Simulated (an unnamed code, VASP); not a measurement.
One calculation of Sc, two programs

```
Sc
1.0
     3.30900    0.00000    0.00000
    -1.65450    2.86568    0.00000
     0.00000    0.00000    5.27330
Sc
2
Direct
  0.66667 0.33333 0.75000
  0.33333 0.66667 0.25000
```

Alike in both runs: task relaxation of cell and atoms; functional PBE; dispersion D4; k mesh 9 × 9 × 5; occupations fermi-dirac, width 0.05 eV; no spin polarisation.

|  | VASP | unnamed code |
| --- | --- | --- |
| version | VASP 6.6.1 | unnamed code |
| potentials or method | VASP PAW PBE potentials, release 64 (Sc_sv) | unnamed-code PAW |
| plane-wave cutoff (eV) | 600 | 420 |
| valence electrons in the cell | 22 | 22 |

|  | VASP | unnamed code | unnamed code less VASP |
| --- | --- | --- | --- |
| gap on the k mesh at the Fermi level, each at its own relaxed structure (eV) | none | none | - |
| relaxed volume (Å³/atom) | 23.95 | 23.91 | -0.038 |
| relaxed cell length with the largest relative difference (Å) | 3.287 | 3.285 | -0.0018 |
| energy change over the relaxation (meV/atom) | -9 | -10 | -0.6 |

A gap of «none» marks a metal or a gap that the smearing closes.

Caveats: pairwise dispersion overbinds metals, which lowers pressure and volume; the plane-wave basis is chosen anew once the cell has moved, so the energies of steps on either side of that aren't comparable (unnamed code).

Time and hardware:

- unnamed code: 4.6 s of wall time on 2 threads of an AMD EPYC 7R43 (Zen 3), started by `dft run input.yaml --threads 2 --pin off --max-ram 5632MiB --backend cpu --events-out ev --progress --plain --runs-dir out`.

Each time is that of a single run on a shared host, so it is rough. The unnamed code's time covers its whole relaxation, of 5 steps. The unnamed code was a development build.
